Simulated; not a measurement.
LuGa17N18: frames of a relaxation, Lu_Ga, charge +0, atoms relaxed at the host's cell

All numbers are calculated (PBE, no spin polarisation, no spin-orbit coupling; PAW set soft_2, 420 eV, k-mesh 2×2×2 shifted by half a step), not measured.

Positions in Å and forces in eV/Å; free energies count from the last frame.

```
36
Lattice="4.828 2.787 5.243 -4.828 2.787 5.243 0.000 -5.574 5.243" Properties=species:S:1:pos:R:3:forces:R:3 pbc="T T T" step=1 dE=1.364eV
Lu    0.000   -1.858    7.860    0.000    0.000    0.016
Ga   -1.609    0.929    7.860   -0.194    0.086   -0.097
Ga    3.218   -1.858    7.860    0.171    0.125   -0.097
Ga    1.609    0.929    2.617   -0.023   -0.211   -0.097
Ga    1.609    0.929    7.860    0.194    0.086   -0.097
Ga   -3.218   -1.858    7.860   -0.171    0.125   -0.097
Ga    0.000    3.716    7.860    0.000    0.000   -0.059
Ga    0.000   -1.858    2.617    0.000    0.000   -0.120
Ga   -1.609    0.929    2.617    0.023   -0.211   -0.097
Ga   -1.609   -0.929   10.482    0.008   -0.004    0.188
Ga    1.609   -0.929    5.239    0.239    0.138   -0.015
Ga    1.609   -0.929   10.482   -0.008   -0.004    0.188
Ga    0.000    1.858    5.239    0.000    0.009    0.188
Ga    0.000    1.858   10.482    0.000    0.028    0.059
Ga    0.000   -3.716    5.239    0.000   -0.276   -0.015
Ga    3.218    1.858    5.239    0.024   -0.014    0.059
Ga   -1.609   -0.929    5.239   -0.239    0.138   -0.015
Ga   -3.218    1.858    5.239   -0.024   -0.014    0.059
N     0.000   -1.858    9.835    0.000    0.000    4.050
N    -1.609    0.929    9.835    0.003   -0.013   -0.026
N     3.218   -1.858    9.835   -0.013    0.004   -0.026
N     1.609    0.929    4.592   -0.010    0.009   -0.026
N     1.609    0.929    9.835   -0.003   -0.013   -0.026
N    -3.218   -1.858    9.835    0.013    0.004   -0.026
N     0.000    3.716    9.835    0.000    0.000   -0.011
N     0.000   -1.858    4.592    0.000    0.000    0.109
N    -1.609    0.929    4.592    0.010    0.009   -0.026
N    -1.609   -0.929    7.214   -3.510    2.026   -1.410
N    -3.218    1.858    7.214    0.043    0.025    0.045
N     1.609   -0.929    7.214    3.510    2.026   -1.410
N     0.000   -3.716    7.214    0.000   -4.053   -1.410
N     0.000    1.858    7.214    0.000   -0.049    0.049
N     0.000    1.858   12.457    0.000   -0.049    0.045
N    -1.609   -0.929   12.457   -0.042    0.024    0.049
N     3.218    1.858    7.214   -0.043    0.025    0.045
N     1.609   -0.929   12.457    0.042    0.024    0.049
```

```
36
Lattice="4.828 2.787 5.243 -4.828 2.787 5.243 0.000 -5.574 5.243" Properties=species:S:1:pos:R:3:forces:R:3 pbc="T T T" step=2 dE=0.073eV
Lu    0.000   -1.858    7.856    0.000    0.000   -0.073
Ga   -1.631    0.957    7.860   -0.027   -0.294   -0.102
Ga    3.253   -1.853    7.860   -0.241    0.171   -0.102
Ga    1.622    0.896    2.617   -0.268    0.124   -0.102
Ga    1.631    0.957    7.860    0.027   -0.294   -0.102
Ga   -3.253   -1.853    7.860    0.241    0.171   -0.102
Ga    0.000    3.716    7.868    0.000    0.000   -0.141
Ga    0.000   -1.858    2.622    0.000    0.000   -0.178
Ga   -1.622    0.896    2.617    0.268    0.124   -0.102
Ga   -1.627   -0.919   10.523    0.160   -0.092   -0.041
Ga    1.630   -0.917    5.201    0.135    0.078    0.323
Ga    1.627   -0.919   10.523   -0.160   -0.092   -0.041
Ga    0.000    1.838    5.280    0.000    0.185   -0.041
Ga    0.000    1.860   10.476    0.000    0.005    0.034
Ga    0.000   -3.741    5.201    0.000   -0.156    0.323
Ga    3.220    1.857    5.233    0.004   -0.003    0.034
Ga   -1.630   -0.917    5.201   -0.135    0.078    0.323
Ga   -3.220    1.857    5.233   -0.004   -0.003    0.034
N     0.000   -1.858    9.972    0.000    0.000    0.703
N    -1.600    0.923    9.830   -0.050    0.002   -0.062
N     3.208   -1.863    9.830    0.027    0.043   -0.062
N     1.608    0.940    4.587   -0.023   -0.045   -0.062
N     1.600    0.923    9.830    0.050    0.002   -0.062
N    -3.208   -1.863    9.830   -0.027    0.043   -0.062
N     0.000    3.716    9.836    0.000    0.000    0.004
N     0.000   -1.858    4.600    0.000    0.000    0.058
N    -1.608    0.940    4.587    0.023   -0.045   -0.062
N    -1.721   -0.864    7.161   -0.568    0.328   -0.265
N    -3.232    1.850    7.201    0.176    0.102    0.161
N     1.721   -0.864    7.161    0.568    0.328   -0.265
N     0.000   -3.846    7.161    0.000   -0.656   -0.265
N     0.000    1.856    7.243    0.000   -0.085   -0.011
N     0.000    1.873   12.444    0.000   -0.203    0.161
N    -1.611   -0.928   12.486   -0.074    0.043   -0.011
N     3.232    1.850    7.201   -0.176    0.102    0.161
N     1.611   -0.928   12.486    0.074    0.043   -0.011
```

```
36
Lattice="4.828 2.787 5.243 -4.828 2.787 5.243 0.000 -5.574 5.243" Properties=species:S:1:pos:R:3:forces:R:3 pbc="T T T" step=5 dE=0.000eV
Lu    0.000   -1.858    7.846    0.000    0.000   -0.013
Ga   -1.632    0.945    7.857    0.000   -0.010    0.000
Ga    3.244   -1.846    7.857   -0.009    0.005    0.000
Ga    1.611    0.901    2.614   -0.009    0.005    0.000
Ga    1.632    0.945    7.857    0.000   -0.010    0.000
Ga   -3.244   -1.846    7.857    0.009    0.005    0.000
Ga    0.000    3.716    7.858    0.000    0.000   -0.017
Ga    0.000   -1.858    2.617    0.000    0.000    0.022
Ga   -1.611    0.901    2.614    0.009    0.005    0.000
Ga   -1.623   -0.921   10.526   -0.001    0.001   -0.003
Ga    1.641   -0.910    5.206   -0.015   -0.009   -0.001
Ga    1.623   -0.921   10.526    0.001    0.001   -0.003
Ga    0.000    1.843    5.283    0.000   -0.002   -0.003
Ga    0.000    1.858   10.479    0.000   -0.008    0.010
Ga    0.000   -3.754    5.206    0.000    0.018   -0.001
Ga    3.218    1.858    5.236   -0.007    0.004    0.010
Ga   -1.641   -0.910    5.206    0.015   -0.009   -0.001
Ga   -3.218    1.858    5.236    0.007    0.004    0.010
N     0.000   -1.858   10.002    0.000    0.000   -0.016
N    -1.599    0.918    9.825    0.002    0.004    0.003
N     3.204   -1.862    9.825    0.003   -0.004    0.003
N     1.605    0.943    4.581    0.005    0.000    0.003
N     1.599    0.918    9.825   -0.002    0.004    0.003
N    -3.204   -1.862    9.825   -0.003   -0.004    0.003
N     0.000    3.716    9.837    0.000    0.000    0.000
N     0.000   -1.858    4.615    0.000    0.000    0.006
N    -1.605    0.943    4.581   -0.005    0.000    0.003
N    -1.746   -0.850    7.144   -0.012    0.007    0.009
N    -3.221    1.857    7.213   -0.001   -0.001   -0.015
N     1.746   -0.850    7.144    0.012    0.007    0.009
N     0.000   -3.875    7.144    0.000   -0.014    0.009
N     0.000    1.844    7.244    0.000    0.008    0.001
N     0.000    1.861   12.456    0.000    0.001   -0.015
N    -1.621   -0.922   12.487    0.007   -0.004    0.001
N     3.221    1.857    7.213    0.001   -0.001   -0.015
N     1.621   -0.922   12.487   -0.007   -0.004    0.001
```

Timing: 4 timed runs behind this (inputs of 4 to 36 atoms) took 1.5 to 37 s of wall time each, on 8 threads of Arm Neoverse V1. Among them: PBE single point (36 atoms), 3.7 s; PBE cell relaxation (4 atoms), 5.6 s; PBE relaxation (36 atoms), 37 s. Launch command: `dft run input.yaml --threads 8 --pin off --max-ram 16384MiB --backend cpu --events-out ev --progress --plain --runs-dir out`. Each time covers all that its run computed. The machines were shared, and the program was a development build.
